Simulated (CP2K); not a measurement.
Runs of CP2K 2026.2 on Rh. Symmetry: Fm-3m, No. 225, cubic system. Conventional cell: a = 3.796 Å, b = 3.796 Å, c = 3.796 Å, α = 90.00°, β = 90.00°, γ = 90.00°. Around Rh (site symmetry m-3m) lie 12 Rh at 2.68 Å. 

| level | potentials or basis | basis sets | potentials | ADDED_MOS | CUTOFF of the grids | cutoff of the non-local correlation (Ry) | gap on the mesh (eV) | pressure (GPa) |
| --- | --- | --- | --- | --- | --- | --- | --- | --- |
| PBEsol | POTENTIAL_UZH Rh GTH-PBE-q17; TZVP-MOLOPT-PBE-GTH basis | Rh TZVP-MOLOPT-PBE-GTH-q17 | Rh GTH-PBE-q17 of POTENTIAL_UZH | [11] | 675 Ry | - | none | (b) |
| PBE | GTH_POTENTIALS Rh GTH-PBE-q17; DZVP-MOLOPT-SR-GTH basis | Rh DZVP-MOLOPT-SR-GTH-q17 | Rh GTH-PBE-q17 of GTH_POTENTIALS | [11] | 500 Ry | - | none | 10.2 |
| PBE | POTENTIAL_UZH Rh GTH-PBE-q17; TZVP-MOLOPT-PBE-GTH basis | Rh TZVP-MOLOPT-PBE-GTH-q17 | Rh GTH-PBE-q17 of POTENTIAL_UZH | [11] | 500 Ry | - | none | 9.7 |
| vdW-DF2 | POTENTIAL_UZH Rh GTH-PBE-q17; TZVP-MOLOPT-PBE-GTH basis | Rh TZVP-MOLOPT-PBE-GTH-q17 | Rh GTH-PBE-q17 of POTENTIAL_UZH | [11] | 675 Ry | 300 | none | 33.1 |
| PBE | GTH_POTENTIALS Rh GTH-PBE-q17; SZV-MOLOPT-SR-GTH basis | Rh SZV-MOLOPT-SR-GTH-q17 | Rh GTH-PBE-q17 of GTH_POTENTIALS | [1] | 500 Ry | - | none | 32.4 |
| WC | POTENTIAL_UZH Rh GTH-PBE-q17; TZVP-MOLOPT-PBE-GTH basis | Rh TZVP-MOLOPT-PBE-GTH-q17 | Rh GTH-PBE-q17 of POTENTIAL_UZH | [11] | 675 Ry | - | none | 1.1 |
| LDA | POTENTIAL_UZH Rh GTH-PBE-q17; TZVP-MOLOPT-PBE-GTH basis | Rh TZVP-MOLOPT-PBE-GTH-q17 | Rh GTH-PBE-q17 of POTENTIAL_UZH | [11] | 675 Ry | - | none | -7.0 |
| revPBE | POTENTIAL_UZH Rh GTH-PBE-q17; TZVP-MOLOPT-PBE-GTH basis | Rh TZVP-MOLOPT-PBE-GTH-q17 | Rh GTH-PBE-q17 of POTENTIAL_UZH | [11] | 675 Ry | - | none | (a) |
| PBE | POTENTIAL_UZH Rh GTH-PBE-q17; ccGRB-D basis | Rh ccGRB-D-q17 | Rh GTH-PBE-q17 of POTENTIAL_UZH | [11] | 500 Ry | - | none | 13.1 |
| r2SCAN | POTENTIAL_UZH Rh GTH-PBE-q17; TZVP-MOLOPT-PBE-GTH basis | Rh TZVP-MOLOPT-PBE-GTH-q17 | Rh GTH-PBE-q17 of POTENTIAL_UZH | [11] | 675 Ry | - | none | 2.4 |
| PBE | POTENTIAL_UZH Rh GTH-PBE-q17; TZVP-MOLOPT-PBE-GTH basis | Rh TZVP-MOLOPT-PBE-GTH-q17 | Rh GTH-PBE-q17 of POTENTIAL_UZH | [11] | 675 Ry | - | none | 9.7 |
| PBE | POTENTIAL_UZH Rh GTH-PBE-q17; TZV2P-MOLOPT-PBE-GTH basis | Rh TZV2P-MOLOPT-PBE-GTH-q17 | Rh GTH-PBE-q17 of POTENTIAL_UZH | [11] | 500 Ry | - | none | 9.7 |

Alike in all rows: task band structure; no spin polarisation; cell as given; k mesh 12 × 12 × 12; smearing fermi-dirac 0.05 eV.

**Question.** Fill in the values left out.

**Answer.** (a) 12.9; (b) -1.2.

Caveats: the basis of atomic orbitals isn't converged, which shifts pressures, moduli and gaps; the potentials were made for another functional, which shifts forces and pressure (some runs); the pressure on the cell as given is tens of GPa (some runs); a minimal basis gives rough bond lengths, pressures and levels (some runs).

A k mesh can miss the band edges, and the runs leave out spin-orbit coupling on Rh.

A gap of «none» marks a metal or a gap under the smearing width.

Wall-clock times: PBE band structure (6 runs), 13 s to 3.5 min each; PBEsol band structure, 2 min; LDA band structure, 2 min; revPBE band structure, 2 min; WC band structure, 2 min; vdW-DF2 band structure, 2.2 min; r2SCAN band structure, 4.4 min. They ran on one thread of Arm Neoverse V2. Launch command: `OMP_NUM_THREADS=1 cp2k.psmp -i rh_bands.inp -o rh_bands.out`. This isn't a like-for-like benchmark. The hosts were shared with other jobs, which can slow a run.
